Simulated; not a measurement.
# BaAlSi (P-6m2): reference runs

How does BaAlSi come out in PBE? The cell is run as given and disturbed.

Everything below comes from runs of the program. Logs are shortened: lines on timing, memory, paths and dates and some standing lists are left out, and cuts for length are marked.

## (1) The structure

Symmetry: P-6m2, No. 187, hexagonal system. The conventional cell has a = 4.308 Å, b = 4.308 Å, c = 5.226 Å, α = 90.00°, β = 90.00°, γ = 120.00°. Ba (site symmetry -6m2) is surrounded by 6 Si at 3.61 Å and 6 Al at 3.61 Å. Si (site symmetry -6m2) has 3 Al at 2.49 Å as nearest neighbours. Around Al (site symmetry -6m2) lie 3 Si at 2.49 Å.

The cell comes from a database or a generator and needn't be the stable form of this composition.

## (2) Single point, PBE

Contents of input.yaml:

```yaml
crystal:
  lattice:
    - [4.307614419, 0.0, 0.0]
    - [-2.1538072095, 3.7305035166, 0.0]
    - [0.0, 0.0, 5.22585497]
  atoms:
    - { symbol: Ba, position: [0.0, 0.0, 0.0] }
    - { symbol: Si, position: [0.3333333333, 0.6666666667, 0.5] }
    - { symbol: Al, position: [0.6666666667, 0.3333333333, 0.5] }
hamiltonian:
  xc: pbe
  pseudopotentials: { kind: paw }
kpoints:
  mp_grid: { grid: [7, 7, 5] }
scf:
  occupations: { method: fermi_dirac, width: 0.05 }
output:
  forces: true
  stress: true
  eigenvalues: true
```

Potentials or basis: built-in PAW.

The run is started by

```
$ dft run input.yaml --threads 2 --pin off --max-ram 5120MiB --backend cpu --events-out ev --progress --plain --runs-dir out
```

The program printed:

```text
Warning: RAYON_NUM_THREADS=2 ignored (pool sized by the plan → 2); use --threads N
Engine: dft, aarch64-unknown-linux-gnu
Pseudopotentials: kind: paw
Pseudopotential: Ba, paw, valence charge 10, recommended cutoff 420 eV (normal), Ba.paw
Pseudopotential: Si, paw, valence charge 4, recommended cutoff 420 eV (normal), Si.paw
Pseudopotential: Al, paw, valence charge 3, recommended cutoff 420 eV (normal), Al.paw
Functional definition: PBE
  parameter kappa = 0.804
  parameter beta = 0.06672455060314922
  exchange = pbe_x(kappa = kappa, mu = beta*pi^2/3)
  correlation = pbe_c(beta = beta)
Crystal: 3 atoms, lattice volume = 83.977 Å³
Basis set: ecut = 420 eV, 1607 PW (Γ), exchange–correlation on 60×60×72 points (8 copies of the dense FFT grid, shifted against one another)
Bands: 13, of which v1, the nominal top of the filled ones, is band 9 counted from 1 (8 counted from 0)
Symmetry: 12 space group operations
Space group: P-6m2 (ITA 187), of the structure as read, at distance tolerance 4.4e-5 Å
k-points: 24 of 245 (time reversal used)
Non-local potential: Ba, projectors of the file, l = 0: 3, l = 1: 2, l = 2: 2, l = 3: 2
Non-local potential: Si, projectors of the file, l = 0: 2, l = 1: 2, l = 2: 2
Non-local potential: Al, projectors of the file, l = 0: 2, l = 1: 2, l = 2: 1
PAW form: soft (Blöchl's): semilocal exchange-correlation on the pseudo side does not see the compensation charge
PAW one-centre angular grid: Ba, 194 points (default); XC on 64 Gauss nodes
PAW one-centre angular grid: Si, 110 points (default); XC on 64 Gauss nodes
PAW one-centre angular grid: Al, 110 points (default); XC on 64 Gauss nodes
Initial density: superposition of atomic densities (neutral atoms: chi_scale 0, normalization atom), corrected by the library's trained network
Initial wavefunctions: pseudopotential atomic-orbital guess
Functional: x = pbe(κ = 0.804, μ = 0.2195149727645171), c = pbe(β = 0.06672455060314922)
SCF iter   1: F=—  HF=-7124.056161 eV  |F-HF|=—  |Δ(HF+E_count)|=         —  Δρ=2.84e-3  dr2=2.31e-2  ethr=1.77e-3  ⟨swp⟩=7.5  Hψ=2372  notcnv=0
preconditioner: auto → Kerker (q_TF=auto, 2.091 Å⁻¹)  [metal: Δε(μ)=0.076 eV  Ē_g=9.924 eV  σ=0.050 eV  W_gap=0.34  n_scr=20 (ndim 8)  ℏωp=15.7 eV  f_vac=0.000  D(μ)=1.51/eV (n_scr^D=8)]
SCF iter   2: F=—  HF=-7124.052083 eV  |F-HF|=—  |Δ(HF+E_count)|=   4.08e-3  Δρ=1.77e-3  dr2=9.79e-3  ethr=1.36e-4  ⟨swp⟩=1.3  Hψ=515  notcnv=0
SCF iter   3: F=—  HF=-7124.049812 eV  |F-HF|=—  |Δ(HF+E_count)|=   2.27e-3  Δρ=4.52e-4  dr2=3.36e-4  ethr=5.76e-5  ⟨swp⟩=2.0  Hψ=417  notcnv=0
SCF iter   4: F=—  HF=-7124.049786 eV  |F-HF|=—  |Δ(HF+E_count)|=   2.62e-5  Δρ=1.59e-4  dr2=8.27e-5  ethr=1.98e-6  ⟨swp⟩=2.0  Hψ=413  notcnv=0
SCF iter   5: F=—  HF=-7124.049758 eV  |F-HF|=—  |Δ(HF+E_count)|=   2.77e-5  Δρ=3.20e-5  dr2=1.56e-6  ethr=4.87e-7  ⟨swp⟩=2.6  Hψ=458  notcnv=0
SCF iter   6: F=-7124.049758 eV  HF=-7124.049758 eV  |F-HF|=1.27e-8  |Δ(HF+E_count)|=   2.78e-7  Δρ=7.62e-6  dr2=8.70e-8  ethr=5.88e-10  ⟨swp⟩=4.8  Hψ=1904  notcnv=0
SCF 1 converged in 6 iterations: F = -7124.049758 eV  dr2 = 8.70e-8
SCF converged after 6 iterations
Free energy (F): -7124.049758 eV
Harris-Foulkes:  -7124.049758 eV  (|F-HF|=1.27e-8)
Internal energy: -7124.036668 eV  (E = F + TS)
E sigma→0 (E₀):  -7124.043213 eV
Entropy (-TS):   -0.013090 eV (-4.363 meV/atom)
Fermi energy:    7.413862 eV
--- Per-component energies (eV) ---
  E_band       = -40.870753
  E_kinetic    = 229.907696
  E_local      = -316.886822  (includes V_loc(G=0)·N_el)
  E_nonlocal   = 93.210195
  E_hartree    = 102.580193
  E_xc         = -262.217081
  E_vxc        = -210.354536  (∫ρ·V_xc dr)
  E_paw        = -6205.964992  (= ΣΔE_a)
  E_vpaw       = -41.907795  (= ΣTr[D̂ρ^β])
  E_aug_tail   = 0.000003  (compensation charges beyond the density's cutoff)
  E_ewald      = -764.665859
  E_smearing   = -0.013090  (= −TS)
  E_closure    = -0.000000  (closes the sum)
  Σ components = -7124.049758   (vs F -7124.049758, Δ=0.00e0)
--- Forces (eV/Å), atoms counted from 1 ---
  atom   1  Ba    -0.00000000     0.00000000     0.00000000
  atom   2  Si     0.00000000     0.00000000     0.00000000
  atom   3  Al     0.00000000     0.00000000     0.00000000
  max |Σ_I F_I| component: 9.25e-18 eV/Å
--- Stress (GPa, compression-positive) ---
        0.112786       0.000000       0.000000
        0.000000       0.112786       0.000000
        0.000000       0.000000      -0.629142
  P = ⅓ Tr σ = -0.1345 GPa (-1.345 kbar)
--- Band table (eV; the first three rows and the last of 24) ---
  k-point 0: bands = ["-20.3880", "-5.7263", "-5.3946", "-5.3946", "-1.8152", "5.9444", "6.3112", "6.3112", "7.0113", "8.1803", "9.9837", "9.9837", "11.2140"]
  k-point 1: bands = ["-20.3869", "-5.8181", "-5.3919", "-5.3919", "-1.5715", "5.0077", "6.3866", "6.3866", "7.9573", "8.3406", "9.4108", "9.4108", "10.5197"]
  k-point 2: bands = ["-20.3853", "-5.9532", "-5.3875", "-5.3875", "-1.1524", "4.0986", "6.5235", "6.5235", "8.5774", "8.9429", "8.9429", "9.1964", "9.7783"]
  k-point 23: bands = ["-20.3352", "-5.8388", "-5.6933", "-5.6867", "-0.1187", "1.9826", "4.4722", "6.2994", "7.1374", "10.3501", "10.6218", "11.0848", "11.3406"]
```

It took 1.8 s on 2 threads of Arm Neoverse V1, shared host; peak memory 0.35 GiB.

What came out:

```
Free energy            : -7124.0498 eV
Pressure               : -0.1 GPa
Band gap on the k mesh : none (metal or under the smearing width)
```

Stress tensor (GPa, compression positive):
```
 0.11  0.00  0.00
 0.00  0.11  0.00
 0.00  0.00 -0.63
```

Spin-orbit coupling is left out, which matters for the levels of Ba.

## (3) Single point, PBE (atoms moved at random, drawn with an rms of 0.05 Å)

input.yaml: that of step 2 with these lines changed.

```diff
@@ -6,5 +6,5 @@
   atoms:
-    - { symbol: Ba, position: [0.0, 0.0, 0.0] }
-    - { symbol: Si, position: [0.3333333333, 0.6666666667, 0.5] }
-    - { symbol: Al, position: [0.6666666667, 0.3333333333, 0.5] }
+    - { symbol: Ba, position: [0.003992, -0.008348, 0.008693] }
+    - { symbol: Si, position: [0.326195, 0.660349, 0.504644] }
+    - { symbol: Al, position: [0.668427, 0.338968, 0.494897] }
 hamiltonian:
```

Potentials or basis: built-in PAW.

The run is started by

```
$ dft run input.yaml --threads 2 --pin off --max-ram 5120MiB --backend cpu --events-out ev --progress --plain --runs-dir out
```

It took 7.6 s on 2 threads of Arm Neoverse V1, shared host; peak memory 0.47 GiB.

The run converged. Its results:

```
Free energy            : -7124.0326 eV
Pressure               : -0.1 GPa
Largest force          : 0.430 eV/Å
Band gap on the k mesh : none (metal or under the smearing width)
```

Forces on the atoms (eV/Å):
```
Ba  -0.103  0.078 -0.158
Si   0.165  0.332  0.045
Al  -0.062 -0.410  0.113
```

Stress tensor (GPa, compression positive):
```
 0.57  0.26  0.06
 0.26 -0.18 -0.01
 0.06 -0.01 -0.57
```

Levels at points of the mesh, in eV from the Fermi level:
```
           k point  band 4  band 5  band 6  band 7  band 8  band 9  band 10  band 11  band 12  band 13
(0.00, 0.00, 0.00)  -12.80   -9.22   -1.47   -1.20   -1.00   -0.40     0.77     2.46     2.67     3.77
```

The run has no spin-orbit coupling, so splittings on Ba are missing.
